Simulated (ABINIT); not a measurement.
A run of ABINIT 10.8.3 (patched build) is set up as follows.

File run.abi:

```
# Pseudopotentials
pp_dirpath "./"
pseudos "Sn.hgh, Al.hgh"

# Structure
acell 8.0450621696 7.9907774021 6.0994703395
rprim
     0.9999843654     0.0045867491    -0.0031985335
    -0.4993897064     0.8663738171     0.0025160000
    -0.0033231086     0.0010794062     0.9999938959
ntypat 2
znucl 50 13
natom 2
typat 1 2
xred
     0.3333333333     0.6666666667     0.5000000000
     0.0000000000     0.0000000000     0.0000000000
chkprim 0
chksymtnons 0
tolsym 1.0e-6

# Plane-wave basis
ecut 14.0

# k points
kptopt 1
ngkpt 5 5 6
nshiftk 1
shiftk 0.0 0.0 0.0

# Exchange and correlation
ixc 7

# Bands and occupations
nband 8
occopt 3
tsmear 0.00183747

# SCF cycle
nstep 100
tolvrs 1.0e-10

# Output
iomode 3
prtwf 0
prtden 0
prteig 0
prtebands 0
enunit 1
prtvol 2
```

Potentials or basis: HGH LDA.

Command:

```sh
$ abinit run.abi > log 2>&1
```

Predict the pressure.

-3.4 GPa.

What does it give for the largest force?

0.026 eV/Å.

Predict the band gap on the k mesh.

none (metal or under the smearing width).

Stress tensor (GPa, compression positive):
```
-2.45 -0.36 -0.03
-0.36 -2.15  0.01
-0.03  0.01 -5.50
```

Caveat: HGH potentials are hard and often keep d shells in the core, so these values are rough.

Run time: the LDA single point behind this (2 atoms in its input) took 16 s of wall time on one thread of Intel Xeon Platinum 8259CL (Skylake/Cascade Lake). The host was shared with other jobs, which can slow a run.
